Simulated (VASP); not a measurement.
**Ac: electron localisation function with PBEsol+D4+U**

Crystal: Ac.

```
Ac
1.0
     0.03390    2.60855    2.66797
     2.71376    0.01479    2.68708
     2.70697    2.62086    0.02159
Ac
1
Cartesian
  -0.0268 0.0131 0.0170
```

The cell isn't the ideal one: cell strained at random at fixed volume.

```json
{"Program": "VASP 6.6.1", "Task": "electron localisation function", "Functional": "PBEsol", "Dispersion": "D4", "Potentials or basis": "VASP PAW PBE potentials, release 64 (Ac)", "Cutoff": "700 eV", "k mesh": "11 × 11 × 11", "Occupations": "fermi-dirac, width 0.02 eV", "Spin": "no spin polarisation", "Hubbard terms": "Ac f U = 8 eV", "Further INCAR settings": "ALGO = Normal; EDIFF = 1e-06; MAXMIX = 5"}
```

The pressure is 2.1 GPa. The band gap on the k mesh is none (metal or under the smearing width). The dispersion energy per atom is -1.132 eV.

Stress tensor (GPa, compression positive):
```
 1.76 -0.29 -0.56
-0.29  2.50 -0.05
-0.56 -0.05  1.96
```

Levels at points of the mesh, in eV from the Fermi level:
```tsv
k point	band 2	band 3	band 4	band 5	band 6	band 7	band 8	band 9
(0.00, 0.00, 0.00)	-14.21	-14.17	-14.15	-4.40	1.36	1.62	1.79	4.35
```

Eigenvalues of the final occupation matrices:
```tsv
site	spin	trace	eigenvalues
site 1 f	1	0.01	0.00 0.00 0.00 0.00 0.00 0.00 0.00
site 1 f	2	0.01	0.00 0.00 0.00 0.00 0.00 0.00 0.00
```

Run time: 7.3 min on 1 thread of Intel(R) Xeon(R) Platinum 8375C CPU @ 2.90GHz (Ice Lake) (shared host), peak memory 0.63 GiB.

Caveat: the PAW data sets were made with another functional, which shifts forces and pressure a little; spin-orbit coupling is left out, which moves the levels of the heavy elements; U without spin polarisation on a metal has little footing; pairwise dispersion overbinds metals, which lowers pressure and volume; the U is typed as a test and isn't derived for this compound.
